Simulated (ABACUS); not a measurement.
# AlP (F-43m) in ABACUS: reference runs

Reference runs on AlP: the cell as given.

Everything below comes from runs of ABACUS 3.10.1. Logs are shortened: lines on timing, memory, paths and dates and some standing lists are left out, and cuts for length are marked.

**Measured values to compare with.**

A printed reference work, data compilation reports, for a bulk crystal of AlP at 4.2 K: band gap 2.505 eV (indirect).

The results are compared with them further down.

## (1) The crystal as given

It takes space group F-43m (No. 216, cubic). Conventional cell: a = 5.451 Å, b = 5.451 Å, c = 5.451 Å, α = 90.00°, β = 90.00°, γ = 90.00°. P (site symmetry -43m) has 4 Al at 2.36 Å as nearest neighbours. Around Al (site symmetry -43m) lie 4 P at 2.36 Å.

## (2) Single point, PBEsol

The input, INPUT:

```
INPUT_PARAMETERS
suffix              AlP
calculation         scf
basis_type          pw
pseudo_dir          ./
symmetry            1
dft_functional      pbesol
ecutwfc             44
pseudo_rcut         7
nspin               1
nbands              8
ks_solver           dav
smearing_method     fd
smearing_sigma      0.00367493
scf_thr             1e-08
scf_nmax            100
mixing_type         broyden
mixing_beta         0.7
cal_force           1
cal_stress          1
kpar                4
```

The input, STRU:

```
ATOMIC_SPECIES
P 30.9738 P.upf
Al 26.9815 Al.upf

LATTICE_CONSTANT
1.8897261246

LATTICE_VECTORS
0.0000000000 2.7255000000 2.7255000000
2.7255000000 0.0000000000 2.7255000000
2.7255000000 2.7255000000 0.0000000000

ATOMIC_POSITIONS
Direct

P
0.0
1
0.7500000000 0.7500000000 0.7500000000 1 1 1

Al
0.0
1
0.0000000000 0.0000000000 0.0000000000 1 1 1
```

The input, KPT:

```
K_POINTS
0
Gamma
8 8 8 0 0 0
```

Potentials or basis: PseudoDojo NC SR 0.4.1 PBEsol standard, plane waves.

Started as:

```console
> OMP_NUM_THREADS=1 mpirun -np 4 abacus > log
```

running log:

```text
ABACUS v3.10.1

               Atomic-orbital Based Ab-initio Computation at UStc

 ------------------------------------------------------------------------------------

 READING GENERAL INFORMATION
                           global_out_dir = OUT.AlP/
                           global_in_card = INPUT
                               pseudo_dir = ./
                              orbital_dir =
                                    DSIZE = 4
                                    GSIZE = 1

 READING UNITCELL INFORMATION
                                    ntype = 2
                  lattice constant (Bohr) = 1.88973
              lattice constant (Angstrom) = 1

 READING ATOM TYPE 1
                               atom label = P
                      L=0, number of zeta = 1
                      L=1, number of zeta = 1
                      L=2, number of zeta = 1
             number of atom for this type = 1

 READING ATOM TYPE 2
                               atom label = Al
                      L=0, number of zeta = 1
                      L=1, number of zeta = 1
                      L=2, number of zeta = 1
             number of atom for this type = 1

                        TOTAL ATOM NUMBER = 2
DIRECT COORDINATES
    atom                   x                   y                   z     mag                  vx                  vy                  vz
taud_P1            0.7500000000        0.7500000000        0.7500000000  0.0000        0.0000000000        0.0000000000        0.0000000000
taud_Al1            0.0000000000        0.0000000000        0.0000000000  0.0000        0.0000000000        0.0000000000        0.0000000000

                          Volume (Bohr^3) = 273.253
                             Volume (A^3) = 40.4919

 Lattice vectors: (Cartesian coordinate: in unit of a_0)
                   +0             +2.7255             +2.7255
              +2.7255                  +0             +2.7255
              +2.7255             +2.7255                  +0
 Reciprocal vectors: (Cartesian coordinate: in unit of 2 pi/a_0)
            -0.183453           +0.183453           +0.183453
            +0.183453           -0.183453           +0.183453
            +0.183453           +0.183453           -0.183453
 The esolver type has been set to : ksdft_pw

                PAO radial cut off (Bohr) = 7

 Read in pseudopotential file is P.upf
                     pseudopotential type = NC
          exchange-correlation functional = PBESOL
                 nonlocal core correction = 1
                        valence electrons = 5
                                     lmax = 2
                           number of zeta = 2
                     number of projectors = 6
                           L of projector = 0
[... 5 lines left out ...]
                PAO radial cut off (Bohr) = 7

 Read in pseudopotential file is Al.upf
                     pseudopotential type = NC
          exchange-correlation functional = PBESOL
                 nonlocal core correction = 1
                        valence electrons = 3
                                     lmax = 2
                           number of zeta = 2
                     number of projectors = 6
                           L of projector = 0
                           L of projector = 0
                           L of projector = 1
                           L of projector = 1
                           L of projector = 2
                           L of projector = 2
     initial pseudo atomic orbital number = 8

 SETUP THE ELECTRONS NUMBER
             electron number of element P = 5
       total electron number of element P = 5
            electron number of element Al = 3
      total electron number of element Al = 3
            AUTOSET number of electrons:  = 8
                           occupied bands = 4
                                   NBANDS = 8
                                   NLOCAL = 18

 SETUP THE PLANE WAVE BASIS
 energy cutoff for charge/potential (unit:Ry) = 176
            fft grid for charge/potential = [ 32, 32, 32 ]
                        fft grid division = [ 1, 1, 1 ]
        big fft grid for charge/potential = [ 32, 32, 32 ]
                                     nbxx = 32768
                                     nrxx = 32768

 SETUP PLANE WAVES FOR CHARGE/POTENTIAL
                    number of plane waves = 10849
                         number of sticks = 649

 PARALLEL PW FOR CHARGE/POTENTIAL
     PROC   COLUMNS(POT)             PW
        1            649          10849
 --------------- sum -------------------
        1            649          10849
                            number of |g| = 160
                                  max |g| = 15.8851
                                  min |g| = 0

[... 44 lines left out ...]
                                       C4 = 0
                                       C6 = 0
                                       S1 = 6
                                       S3 = 0
                                       S4 = 6
                                       S6 = 0
               POINT GROUP IN SPACE GROUP = T_d

 SETUP K-POINTS
                                    nspin = 1
                   Input type of k points = Monkhorst-Pack(Gamma)
                                   nkstot = 512
                       right hand lattice = 1
(for reciprocal lattice: )
                             BRAVAIS TYPE = 2
                     BRAVAIS LATTICE NAME = 02. Cubic I (body-centered)
                                    ibrav = 2
                       right hand lattice = 1
(for k-lattice: )
                             BRAVAIS TYPE = 2
                     BRAVAIS LATTICE NAME = 02. Cubic I (body-centered)
                                    ibrav = 2
                       right hand lattice = 1
                        ROTATION MATRICES = 48
                               nkstot_ibz = 29
K-POINTS REDUCTION ACCORDING TO SYMMETRY
     IBZ    DIRECT_X    DIRECT_Y    DIRECT_Z  WEIGHT  ibz2bz
       1  0.00000000  0.00000000  0.00000000  0.0020       0
       2  0.12500000  0.12500000  0.12500000  0.0156       1
       3  0.25000000  0.25000000  0.25000000  0.0156       2
       4  0.37500000  0.37500000  0.37500000  0.0156       3
       5  0.50000000  0.50000000  0.50000000  0.0078       4
       6  0.12500000  0.12500000  0.00000000  0.0117       9
[... 21 lines left out ...]
      28 -0.12500000  0.50000000  0.37500000  0.0234     101
      29  0.50000000  0.25000000 -0.25000000  0.0117     166

                               nkstot now = 29
[... K-POINTS DIRECT COORDINATES: 29 rows ...]

           k-point number in this process = 8
       minimum distributed K point number = 7
[... stars of the k points ...]

[... K-POINTS CARTESIAN COORDINATES: 8 rows ...]

[... K-POINTS DIRECT COORDINATES: 8 rows ...]

 SETUP PLANE WAVES FOR WAVE FUNCTIONS
     energy cutoff for wavefunc (unit:Ry) = 44
              fft grid for wave functions = [ 32, 32, 32 ]
                    number of plane waves = 1687
                         number of sticks = 187

 PARALLEL PW FOR WAVE FUNCTIONS
     PROC   COLUMNS(POT)             PW
        1            187           1687
 --------------- sum -------------------
        1            187           1687

 SETUP NONLOCAL PSEUDOPOTENTIALS IN PLANE WAVE BASIS
 P non-local projectors:
 projector 1 L=0
 projector 2 L=0
 projector 3 L=1
 projector 4 L=1
 projector 5 L=2
 projector 6 L=2
 Al non-local projectors:
 projector 1 L=0
 projector 2 L=0
 projector 3 L=1
 projector 4 L=1
 projector 5 L=2
 projector 6 L=2
      TOTAL NUMBER OF NONLOCAL PROJECTORS = 36

 Init Non-Local PseudoPotential table :
 Init Non-Local-Pseudopotential done.

                                     npwx = 1363

 Make real space PAO into reciprocal space.
       max mesh points in Pseudopotential = 701
     dq(describe PAO in reciprocal space) = 0.01
                                    max q = 800

 number of pseudo atomic orbitals for P is 2
WARNING: norm of atomic wavefunction # 1 of atomic type P is 0.999978, renormalized
WARNING: norm of atomic wavefunction # 2 of atomic type P is 0.998983, renormalized

 number of pseudo atomic orbitals for Al is 2
WARNING: norm of atomic wavefunction # 1 of atomic type Al is 0.99922, renormalized
WARNING: norm of atomic wavefunction # 2 of atomic type Al is 0.98516, renormalized

 -------------------------------------------
 SELF-CONSISTENT
 -------------------------------------------
                                 init_chg = atomic

 PW ALGORITHM --------------- ION=   1  ELEC=   1--------------------------------

 Density error is 0.088797391313
                          Error Threshold = 0.01
----------------------------------------------------------
     Energy           Rydberg                 eV
----------------------------------------------------------
 E_KohnSham     -18.5509453809       -252.3985604668
 E_Harris       -18.1061801700       -246.3472193263
 E_Fermi        0.3921310977         5.3352172923
----------------------------------------------------------
[... 63 lines left out ...]
 Density error is 1.06957957935e-09
                          Error Threshold = 4.69958839077e-10
----------------------------------------------------------
     Energy           Rydberg                 eV
----------------------------------------------------------
 E_KohnSham     -18.5666322013       -252.6119906078
 E_KS(sigma->0) -18.5666322008       -252.6119906006
 E_Harris       -18.5665810764       -252.6112950180
 E_band         0.3200967315         4.3551394601
 E_one_elec     3.3528527868         45.6179024555
 E_Hartree      1.8095209623         24.6197957381
 E_xc           -6.2602953967        -85.1756885589
 E_Ewald        -17.4687105526       -237.6740002281
 E_entropy(-TS) -0.0000000011        -0.0000000145
 E_descf        0.0000000000         0.0000000000
 E_exx          0.0000000000         0.0000000000
 E_Fermi        0.4224342007         5.7475121593
----------------------------------------------------------

 charge density convergence is achieved
 final etot is -252.61199061 eV
 EFERMI = 5.7475121593 eV

 STATE ENERGY(eV) AND OCCUPATIONS    NSPIN == 1
 1/8 kpoint (Cartesian) = 0.0000 0.0000 0.0000 (1363 pws)
       1       -6.53526     0.00390625
       2        5.02472     0.00390625
       3        5.02472     0.00390625
       4        5.02472     0.00390625
       5        8.23944    8.85400e-25
       6        9.52991    5.47338e-36
       7        9.52991    5.47338e-36
       8        9.52991    5.47338e-36
[... 41 lines left out ...]
 6/8 kpoint (Cartesian) = 0.0000 0.0000 0.045863 (1355 pws)
       1       -6.30242      0.0234375
       2        3.89622      0.0234375
       3        4.54212      0.0234375
       4        4.54212      0.0234375
       5        8.89965    9.79028e-30
       6        9.35214    1.14937e-33
       7        10.3253    4.05058e-42
       8        10.3253    4.05058e-42

[... levels at 2 further k points ...]

------------------------------------------------------------------------------------------
 TOTAL-FORCE (eV/Angstrom)
------------------------------------------------------------------------------------------
                        P1         0.0000000000         0.0000000000         0.0000000000
                       Al1         0.0000000000         0.0000000000         0.0000000000
------------------------------------------------------------------------------------------

----------------------------------------------------------------
 TOTAL-STRESS (KBAR)
----------------------------------------------------------------
         8.7629149612         0.0000000000         0.0000000000
         0.0000000000         8.7629149612        -0.0000000000
         0.0000000000        -0.0000000000         8.7629149612
----------------------------------------------------------------
 TOTAL-PRESSURE: 8.762915 KBAR

 --------------------------------------------
 !FINAL_ETOT_IS -252.6119906078394592 eV
 --------------------------------------------
```

Run time: 1.1 s. Hardware: 4 MPI ranks of Intel Xeon 6975P-C (Granite Rapids), shared host; peak memory 0.24 GiB.

What came out:

- Free energy: -252.6120 eV
- Pressure: 0.9 GPa
- Band gap on the k mesh: 1.43 eV, indirect (least direct gap 3.21 eV)

Levels at points of the mesh, in eV from the valence-band top:
```
           k point  band 1  band 2  band 3  band 4  band 5  band 6
(0.00, 0.00, 0.00)  -11.56    0.00    0.00    0.00    3.21    4.51
(0.50, 0.50, 0.50)   -9.85   -5.61   -0.77   -0.77    2.74    4.74
(0.50, 0.50, 0.00)   -9.18   -5.36   -2.14   -2.14    1.43    2.37
```

## (3) Comparison with measurements

Step 2. Against the measured gap of AlP, 2.505 eV (indirect; 4.2 K; a printed reference work, data compilation), the calculated 1.43 eV is off by -1.08 eV. The value is that of PBEsol on a finite k mesh, which can miss the band edges, without temperature or zero-point motion. Semilocal functionals fall short of measured gaps as a rule.
